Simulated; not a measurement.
**One geometry of TaO₂, one setting changed: spin–orbit coupling**

Method: DFT r2SCAN, plane waves, PAW. The atoms stay where they are, in a cell that isn't relaxed at these levels; pressure is positive in compression. “Off” is scalar-relativistic.

```
CELL_PARAMETERS angstrom
5.00715 0.00000 0.00000
0.00000 5.00715 0.00000
0.00000 0.00000 2.87610
ATOMIC_POSITIONS crystal
Ta 0.00000 0.00000 0.50000
Ta 0.50000 0.50000 0.00000
O 0.71472 0.28528 0.50000
O 0.28528 0.71472 0.50000
O 0.21472 0.21472 0.00000
O 0.78528 0.78528 0.00000
```

The plane-wave cutoff is 500 eV, the Γ-centred k-mesh is 8×8×12 and the occupation rule is Gaussian smearing, 0.1 eV.

```tsv
spin–orbit coupling	gap on mesh (eV)	P (GPa)	largest force (eV/Å)
off	metal	-6.8	0.040
on	metal	-7.0	0.028
```

Run times: of two timed runs behind this, the shorter took 69 s of wall time and the longer 3.9 min, on one thread of Intel Xeon Platinum 8259CL (Skylake/Cascade Lake) or Intel Xeon at 2.5 GHz (Skylake/Cascade Lake). Shared hosts; development build.
